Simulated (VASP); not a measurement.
The system is MnN.

```xyz
2
Lattice="0.0000 2.1155 2.1155 2.1155 0.0000 2.1155 2.1155 2.1155 0.0000" Properties=species:S:1:pos:R:3 pbc="T T T"
Mn    0.0000    0.0000    0.0000
N     3.1732    3.1732    3.1732
```

Measurements of this composition are mostly on another form, of space group No. 139.

Base run:

| Item | Value |
| --- | --- |
| Program | VASP 6.6.1 |
| Functional | PBE |
| Potentials or basis | VASP PAW PBE potentials, release 64 (Mn_pv, N) |
| Cutoff | 520 eV |
| k mesh | 8 × 8 × 8 |
| Occupations | fermi-dirac, width 0.05 eV |
| Spin | collinear spin, ferromagnetic start |
| Starting moments | [4.0, 0.0] μB |

Its results: band gap on the k mesh none (metal or under the smearing width); pressure 10.5 GPa; net moment 0.93 μB per cell; site moments Mn +0.95; N -0.04 μB.

Task: The run is repeated on the same cell with these changes: hubbard terms from none to Mn d U = 5 eV. What comes out?

Result: Band gap on the k mesh none (metal or under the smearing width); pressure 65.9 GPa; net moment 3.53 μB per cell; site moments Mn +3.65; N -0.19 μB.

Caveats: a cell with one magnetic atom can't hold antiferromagnetic order, which such compounds often take; the moment fell far below its start of 4 μB, so a state of higher moment may lie lower in energy (some runs); the pressure on the cell as given is tens of GPa (some runs).

Wall times with 2 atoms in the input: PBE+U single point, 13 s; PBE single point, 14 s. They ran on one MPI rank of Intel Xeon Platinum 8488C (Sapphire Rapids). Launch command: `mpirun -np 1 vasp_std > vasp.out`. Each time covers all that its run computed. The hosts were shared, so the times are rough.
